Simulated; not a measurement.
MgSe (F-43m) from a database structure, relaxed with r2SCAN, was run in a plane-wave code under altered settings. All numbers are computed, without spin polarisation but where a row says otherwise.

```
CELL_PARAMETERS angstrom
0.00000 2.97354 2.97354
2.97354 0.00000 2.97354
2.97354 2.97354 0.00000
ATOMIC_POSITIONS crystal
Mg 0.00000 0.00000 0.00000
Se 0.25000 0.25000 0.25000
```

The base run's other keys:
```yaml
kpoints:
  mp_grid: { grid: [4, 4, 4] }
hamiltonian:
  xc: hse06
scf:
  occupations: { method: fixed }
  n_extra_bands: 4
```

It takes 11 iterations with 965 plane waves at 420 eV and 8 k points, and leaves a mean stress of +0.26 GPa. The gap over this mesh is 3.628 eV. It ran on 4 threads of Arm Neoverse V2 (shared host).

Outcomes, with energy and stress as changes against the base:
```
                                  setting    outcome  ΔF (meV/atom)  Δ mean stress (GPa)  gap on the mesh (eV)  iterations  wall time
   PBE hybrid, exx coeff 0.35, unscreened  converged              –                 -0.4                 4.986          15      4.1 s
PBE hybrid, exx coeff 0.05, omega 0.5 1/Å  converged              –                 +0.9                 2.742           9      3.7 s
 PBE hybrid, exx coeff 0.4, omega 0.1 1/Å  converged              –                 -0.7                 4.754          16      4.3 s
               hamiltonian.dispersion: d4  converged           -220                 -1.5                 3.628          11      3.9 s
```
A dash marks a value that wasn't obtained or can't be compared. Stress is positive in compression. The base took 3.9 s.

- PBE hybrid, exx coeff 0.35, unscreened. That is 35 % exact exchange, at all ranges, against HSE06's 25 % screened at 0.208 1/Å. The mean stress moves by -0.4 GPa and the gap on the mesh by +1.358 eV (to 4.986). Totals of different functionals aren't comparable.
- PBE hybrid, exx coeff 0.05, omega 0.5 1/Å. That is 5 % exact exchange, screened with ω = 0.5 1/Å, against HSE06's 25 % screened at 0.208 1/Å. The mean stress moves by +0.9 GPa and the gap on the mesh by -0.887 eV (to 2.742). Totals of different functionals aren't comparable.
- PBE hybrid, exx coeff 0.4, omega 0.1 1/Å. That is 40 % exact exchange, screened with ω = 0.1 1/Å, against HSE06's 25 % screened at 0.208 1/Å. The mean stress moves by -0.7 GPa and the gap on the mesh by +1.126 eV (to 4.754). Totals of different functionals aren't comparable. The program warns that on this mesh the truncation of the exchange isn't bounded, so part of the change can be an error of the mesh.
- hamiltonian.dispersion: d4. The free energy moves by -220 meV an atom, the mean stress by -1.5 GPa and the gap on the mesh by 0.000 eV (to 3.628). D4, pair terms with charge-dependent coefficients and a three-body term, adds to energy, forces and stress after the SCF and leaves the bands alone.

Spin-orbit coupling is left out.

The program warns that its thresholds are loose for a hybrid's stress.

The meshes of the hybrids are coarse, so their gaps aren't converged to the digits shown.
